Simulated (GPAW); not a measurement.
# SiC (Moissanite 3C) (F-43m) in GPAW: notebook, part 2 of 2

GPAW 26.7.0. Earlier steps stand in the parts before.

## 4. Equation of state, RPBE+D3(BJ)

File run.py:

```python
from ase import Atoms
from ase.calculators.mixing import SumCalculator
from ase.eos import EquationOfState
from ase.io import Trajectory
from ase.units import GPa
from dftd3.ase import DFTD3
from gpaw import GPAW, PW

atoms = Atoms(['Si', 'C'],
              cell=[[0.0, 2.179, 2.179],
                    [2.179, 0.0, 2.179],
                    [2.179, 2.179, 0.0]],
              scaled_positions=[[0.0, 0.0, 0.0],
                                [0.75, 0.75, 0.75]],
              pbc=True)

traj = Trajectory('eos.traj', 'w')
volumes, energies = [], []
for x in [0.94, 0.96, 0.98, 1.0, 1.02, 1.04, 1.06]:
    a = atoms.copy()
    a.set_cell(atoms.cell * x**(1 / 3), scale_atoms=True)
    calc = GPAW(mode=PW(800),
                xc='RPBE',
                kpts={'size': (10, 10, 10), 'gamma': True},
                occupations={'name': 'fermi-dirac', 'width': 0.05},
                nbands=11,
                convergence={'density': 1e-05, 'energy': 1e-05},
                maxiter=150,
                txt=f'eos-{x:.2f}.txt')
    a.calc = SumCalculator([calc, DFTD3(method='rpbe', damping='d3bj')])
    energies.append(a.get_potential_energy())
    volumes.append(a.get_volume())
    p = -a.get_stress()[:3].mean() / GPa
    calc.write(f'eos-{x:.2f}.gpw')
    traj.write(a)
    print(f'{x:.2f} {volumes[-1]:10.4f} A^3 {energies[-1]:14.6f} eV {p:9.3f} GPa', flush=True)

v0, e0, B = EquationOfState(volumes, energies, eos='birchmurnaghan').fit()
print(f'V0 = {v0:.4f} A^3, E0 = {e0:.6f} eV, B0 = {B / GPa:.2f} GPa')
```

Potentials or basis: the program's PAW data sets (release 1.2.1) made for this functional, pw.

Launch:

```console
$ OMP_NUM_THREADS=1 python run.py
```

Log:

```text
__  _  _
 | _ |_)|_||  |
 |__||  | ||/\| - 26.7.0

Input parameters:
  mode=PW(ecut=800.0),
  convergence={'density': 1e-05, 'energy': 1e-05},
  kpts=MonkhorstPack(size=(10, 10, 10), gamma=True),
  maxiter=150,
  nbands=11,
  occupations=Occupations(name='fermi-dirac', width=0.05),
  xc=XC(name='RPBE')

Diagonalizing LCAO Hamiltonian
Converting LCAO to pw mode

                 C

       Si

Atoms  # Å, Bohr magnetons
|   | symbol |        x |        y |        z |    initial magnetic moments |
|---|--------|----------|----------|----------|-----------------------------|
| 0 |     Si | 0.000000 | 0.000000 | 0.000000 | ( 0.0000,  0.0000,  0.0000) |
| 1 |      C | 3.201777 | 3.201777 | 3.201777 | ( 0.0000,  0.0000,  0.0000) |

Unit cell  # Å
| periodic |        x |        y |        z |  lengths |    angles |
|----------|----------|----------|----------|----------|-----------|
|      yes | 0.000000 | 2.134518 | 2.134518 | 3.018664 | 60.000000 |
|      yes | 2.134518 | 0.000000 | 2.134518 | 3.018664 | 60.000000 |
|      yes | 2.134518 | 2.134518 | 0.000000 | 3.018664 | 60.000000 |

Number of symmetries: 24
Symmetry operations  # r_c * U_cc + t_c -> r_c
|    | kind |            matrix            |
|----|------|------------------------------|
|  0 |  E   |  1, 0, 0,  0, 1, 0,  0, 0, 1 |
|  1 |  σ   |  1, 0, 0,  0, 0, 1,  0, 1, 0 |
|  2 |  σ   |  1, 0,-1,  0, 1,-1,  0, 0,-1 |
|  3 |  C3  |  1, 0,-1,  0, 0,-1,  0, 1,-1 |
|  4 |  C3  |  1,-1, 0,  0,-1, 1,  0,-1, 0 |
|  5 |  σ   |  1,-1, 0,  0,-1, 0,  0,-1, 1 |
|  6 |  σ   |  0, 1, 0,  1, 0, 0,  0, 0, 1 |
|  7 |  C3  |  0, 1, 0,  0, 0, 1,  1, 0, 0 |
|  8 |  C2  |  0, 1,-1,  1, 0,-1,  0, 0,-1 |
|  9 |  S4  |  0, 1,-1,  0, 0,-1,  1, 0,-1 |
| 10 |  C3  |  0, 0, 1,  1, 0, 0,  0, 1, 0 |
| 11 |  σ   |  0, 0, 1,  0, 1, 0,  1, 0, 0 |
| 12 |  S4  |  0, 0,-1,  1, 0,-1,  0, 1,-1 |
| 13 |  C3  |  0, 0,-1,  0, 1,-1,  1, 0,-1 |
| 14 |  S4  |  0,-1, 1,  1,-1, 0,  0,-1, 0 |
| 15 |  C2  |  0,-1, 1,  0,-1, 0,  1,-1, 0 |
| 16 |  C3  |  0,-1, 0,  1,-1, 0,  0,-1, 1 |
| 17 |  S4  |  0,-1, 0,  0,-1, 1,  1,-1, 0 |
| 18 |  S4  | -1, 1, 0, -1, 0, 1, -1, 0, 0 |
| 19 |  C3  | -1, 1, 0, -1, 0, 0, -1, 0, 1 |
| 20 |  C3  | -1, 0, 1, -1, 1, 0, -1, 0, 0 |
| 21 |  S4  | -1, 0, 1, -1, 0, 0, -1, 1, 0 |
| 22 |  σ   | -1, 0, 0, -1, 1, 0, -1, 0, 1 |
| 23 |  C2  | -1, 0, 0, -1, 0, 1, -1, 1, 0 |

BZ-sampling:
  Number of BZ points: 1000
  Number of IBZ points: 47

  Monkhorst-Pack size: [10, 10, 10]
  Monkhorst-Pack shift: [0.05, 0.05, 0.05]

K-points  # in reciprocal-cell coordinates
|     |                                coordinates |     weight |
|-----|--------------------------------------------|------------|
|   0 | (  0.00000000,   0.00000000,   0.00000000) | 0.00100000 |
|   1 | (  0.10000000,   0.10000000,   0.00000000) | 0.00600000 |
|   2 | (  0.10000000,   0.10000000,   0.10000000) | 0.00800000 |
|   3 | (  0.20000000,   0.10000000,   0.10000000) | 0.01200000 |
|   4 | (  0.20000000,   0.20000000,   0.00000000) | 0.00600000 |
|   5 | (  0.20000000,   0.20000000,   0.10000000) | 0.02400000 |
|   6 | (  0.20000000,   0.20000000,   0.20000000) | 0.00800000 |
|   7 | (  0.30000000,   0.20000000,   0.10000000) | 0.02400000 |
|   8 | (  0.30000000,   0.20000000,   0.20000000) | 0.02400000 |
|   9 | (  0.30000000,   0.30000000,   0.00000000) | 0.00600000 |
| ... |                                            |            |
|  46 | (  0.50000000,   0.50000000,   0.50000000) | 0.00400000 |

Plane wave coefficients: 1010
Cutoff: 800.0 eV

Spin-components: 1 (collinear spins)
Bands:           11
Projectors:      10
Spin-degeneracy: 2
Datatype:        complex128

Parallelization:
  kpt:    1
  domain: 1
  band:   1

Density:
  Valence electrons: 8.0
  Components: 1
  Grid points: [20 20 20]
  Charge: 0.0  # |e|

Potential:
  Grid points: [20 20 20]

species:
  Si:
    name:    Silicon
    Z:       14.0
    valence: 4
    core:    10
    charge:  0.0  # [|e|]
    compensation charges:
      type: gauss
      rc: 0.33  # [Å]
      lmax: 2
    cutoffs:
      filter: 1.86  # [Å]
      core: 2.06  # [Å]
    projectors
    | kind |    occ | energy [eV] | rcut [Å] |
    |------|--------|-------------|----------|
    |   3s |  2.000 |     -10.793 |    1.058 |
    |   3p |  2.000 |      -4.075 |    1.058 |
    |    s |        |      16.418 |    1.058 |
    |    p |        |      23.136 |    1.058 |
    |    d |        |       0.000 |    1.058 |

    Using partial waves for Si as LCAO basis

  C:
    name:    Carbon
    Z:       6.0
    valence: 4
    core:    2
    charge:  0.0  # [|e|]
    compensation charges:
      type: gauss
      rc: 0.20  # [Å]
      lmax: 2
    cutoffs:
      filter: 1.14  # [Å]
      core: 1.14  # [Å]
    projectors
    | kind |    occ | energy [eV] | rcut [Å] |
    |------|--------|-------------|----------|
    |   2s |  2.000 |     -13.815 |    0.635 |
    |   2p |  2.000 |      -5.254 |    0.635 |
    |    s |        |      13.396 |    0.635 |
    |    p |        |      21.957 |    0.635 |
    |    d |        |       0.000 |    0.635 |

    Using partial waves for C as LCAO basis

Reference energy: -8919.090365  # eV

eigensolver:
  PPCG
  Converge bands: occupied
  niter=2

density mixing:
  MSR1-Mixer
  Pratt-step length: 0.05
  Maximum mixing coefficient: 0.75
  Old densities: 10
  SVD Regularization: 0.005
  Good broyden scale: 1.0
  Trust region scale: 1.0
  Backstep threshold: 4.0
  History deletion threshold: 6.0
  Fourier metric: weight=20.0, sigma=0.015

occupation numbers:
  Fermi-Dirac:
    width: 0.0500  # eV

poisson solver:
  ecut: 6400.0  # eV

xc functional:
  name: RPBE with 2 nearest neighbor stencil

convergence criteria:
- Maximum integral of absolute [dens]ity change: 1e-05 electrons / valence electron
- Maximum [total energy] change in last 3 cyles: 1e-05 eV / valence electron
- Maximum integral of absolute [eigenst]ate change: 4e-08 eV^2 / valence electron
maximum number of iterations: 150

SCF iterations
|iter     | |      energy | eigst |  dens |
|---------|-|-------------|-------|-------|
|iter:   1| |  -15.749794 | -0.14 |       |
|iter:   2| |  -15.365724 | -2.41 | -0.56 |
|iter:   3| |  -14.039492 | -0.81 | -0.60 |
|iter:   4| |  -14.050631 | -2.83 | -1.33 |
|iter:   5| |  -14.055603 | -3.36 | -1.69 |
|iter:   6| |  -14.055699 | -5.26 | -2.69 |
|iter:   7| |  -14.055709 | -6.43 | -3.23 |
|iter:   8| |  -14.055710c| -7.99c| -4.09 |
|iter:   9| |  -14.055710c| -7.86c| -4.94 |
|iter:  10| |  -14.055710c| -8.79c| -5.55c|

Converged in 10 steps
Energy contributions relative to reference atoms: (reference = -8919.090365)

Energy contributions:
  Kinetic:          23.403793
  Coulomb:         -19.219299
  Zero:             -0.020501
  External:          0.000000
  Xc:              -18.219703
  Entropy:          -0.000000
  Spinorbit:         0.000000
  ----------------------------
  Free energy:     -14.055710
  Extrapolated:    -14.055710

dipole moment: (-7.827006, -7.827006, -7.827006)  # |e|*Ang

Fermi level: 9.737
Eigenvalues  # (at kpt = [0.000, 0.000, 0.000])
| band index |      eig [eV] | occ [0-2] |
|------------|---------------|-----------|
|          0 |        -6.874 |     2.000 |
|          1 |         9.070 |     2.000 |
|          2 |         9.070 |     2.000 |
|          3 |         9.070 |     2.000 |
|          4 |        16.059 |     0.000 |
|          5 |        16.853 |     0.000 |
|          6 |        16.853 |     0.000 |
|          7 |        16.853 |     0.000 |
|          8 |        23.952 |     0.000 |
|          9 |        23.952 |     0.000 |
|         10 |        26.714 |     0.000 |

Gap: 1.293 eV
Transition (v -> c):
  (s=0, k=0, n=3, [0.00, 0.00, 0.00]) -> (s=0, k=41, n=4, [0.50, 0.50, 0.00])
Direct/indirect transitions are different
Direct gap: 4.609 eV
Transition at: (s=0, k=41, n=3, [0.50, 0.50, 0.00])

Stress tensor  # eV/Ang^3
|         x |         y |         z |
|-----------|-----------|-----------|
| -0.151074 |  0.000000 |  0.000000 |
|  0.000000 | -0.151074 |  0.000000 |
|  0.000000 |  0.000000 | -0.151074 |

# Writing to eos-0.94.gpw (mode='')
```

Hardware: 1 thread of Arm Neoverse V2, shared host.

Results:

| Property | Result |
| --- | --- |
| Equilibrium volume | 9.70 Å³/atom (rough: see the caveat) |
| Bulk modulus | 249 GPa (rough) |

Energy against volume, from the lowest point:
```csv
volume (Å³/atom),energy (meV/atom)
9.725,0.00
9.932,4.11
10.139,14.31
10.346,29.96
10.553,50.52
10.760,75.50
10.967,104.39
```

Caveat: the minimum lies near or beyond the end of the volumes run.
